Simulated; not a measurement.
Runs of the program on ZrO2. It takes space group Pca2_1 (No. 29, orthorhombic). Conventional cell: a = 5.260 Å, b = 5.068 Å, c = 5.077 Å, α = 90.00°, β = 90.00°, γ = 90.00°. Zr (site symmetry 1) has 7 O at 2.05 to 2.26 Å as nearest neighbours. O (site symmetry 1) has 4 Zr at 2.11 to 2.26 Å as nearest neighbours. Around O (site symmetry 1) lie 3 Zr at 2.05 to 2.15 Å. Measurements of this composition are mostly on another form, of space group No. 14.

```tsv
level	gap on the mesh (eV)	pressure (GPa)	largest force (eV/Å)
r2SCAN	(c)	2.4	(a)
PBEsol	3.82	(d)	0.22
PBE	3.89	6.2	(b)
LDA	3.78	-6.3	0.21
```

Alike in all rows: task band structure; potentials or basis all-electron LAPW, scalar-relativistic; no spin polarisation; cell as given; k mesh 5 × 5 × 5; cutoff (eV) 334; smearing fermi-dirac 0.05 eV; basis error allowed 0.002 eV/atom.

Problem. Fill in the values left out.

Solution. (a) 0.23; (b) 0.24; (c) 4.39; (d) -1.0.

A k mesh can miss the band edges, and the runs leave out spin-orbit coupling on Zr.

Wall times with 12 atoms in the input: LDA band structure, 67 s; PBE band structure, 70 s; PBEsol band structure, 71 s; r2SCAN band structure, 74 s. They ran on 8 threads of Intel Xeon at 2.7 GHz. The times give a sense of scale, and aren't a controlled comparison. The hosts were shared, and the program was a development build.
